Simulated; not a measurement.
**Perturbing K3CoN6O12**

Base: a structure deposited in the COD, ions relaxed with PBE at fixed cell.

```
K Co N O
1.0
     0.00000    5.23000    5.23000
     5.23000    0.00000    5.23000
     5.23000    5.23000    0.00000
K Co N O
3 1 6 12
Cartesian
  2.6150 2.6150 2.6150
  7.8450 7.8450 7.8450
  5.2300 5.2300 5.2300
  0.0000 0.0000 0.0000
  1.9454 5.2300 5.2300
  8.5146 5.2300 5.2300
  5.2300 1.9454 5.2300
  5.2300 8.5146 5.2300
  5.2300 5.2300 1.9454
  5.2300 5.2300 8.5146
  5.2300 2.5689 6.3072
  5.2300 7.8911 6.3072
  5.2300 7.8911 4.1528
  5.2300 2.5689 4.1528
  6.3072 5.2300 2.5689
  6.3072 5.2300 7.8911
  4.1528 5.2300 7.8911
  4.1528 5.2300 2.5689
  2.5689 6.3072 5.2300
  7.8911 6.3072 5.2300
  7.8911 4.1528 5.2300
  2.5689 4.1528 5.2300
```

Atoms are numbered from 1 in the order listed; like atoms form one site, named after its first atom.

Method: Kohn–Sham DFT, PBE, plane waves and PAW, scalar-relativistic, collinear spin, 420 eV cutoff, Γ-centred 4×4×4 k-points, Fermi–Dirac smearing 0.02 eV. Start moments as typed (μB): 4 on each Co, none on the rest. The program fits them to the shells of the files, so those used differ somewhat.

Q: Variant: atom 18 (O) moved by 0.05 Å along (-0.035, 0.028, -0.022) Å. What happens to the gradients (10²¹ V/m²)?

A: 

```tsv
site	atoms	V_zz base	η base	V_zz variant	η variant
K1	1	0.00	–	0.037	0.20
K2	2	0.00	–	-0.051	0.23
K3	3	0.00	–	0.094	0.14
Co	4	0.00	–	-0.072	0.42
N5	5	-7.01	0.15	-7.00	0.15
N6	6	-7.01	0.15	-7.02	0.15
N10	10	-7.01	0.15	-7.01	0.15
N9	9	-7.01	0.15	-7.07	0.12
O11	11, 16, 19, 22	-19.98	0.66	-19.99	0.65
O12	12, 14, 17	-19.98	0.66	-19.97	0.66
O15	15	-19.98	0.66	-19.94	0.65
O18	18	-19.98	0.66	-20.2	0.71
O20	20	-19.98	0.66	-19.95	0.66
O21	21	-19.98	0.66	-19.96	0.66
```

The largest change of V_zz is on O18, from -19.98 to -20.2. In per cent, |V_zz| changes by 0 to +1 on N, 0 to +1 on O (all sites that start above 0.5). The table leaves out 3 of the 17 sites, with |V_zz| up to 19.99; their tensors move by 0.01 at most along any direction. The statements above cover all sites. The number of symmetry-distinct sites goes from 5 to 22.

The start moments die out, and the run ends without spin.
For the variant: With these PAW files V_zz is typically within 2 to 3 % of all-electron values, but misses above 10 % occur on Co. The atoms aren't relaxed after the move (largest force 1.1 eV/Å).

Of two timed runs behind this (inputs of 22 atoms), the shorter took 4.8 min of wall time and the longer 5.6 min, on one thread of Intel Xeon Platinum 8488C (Sapphire Rapids). Launch command: `dft run input.yaml --threads 1 --pin off --max-ram 3072MiB --backend cpu --events-out ev --progress --plain --runs-dir out`. The hosts were shared, so the times are rough. The program was a development build.
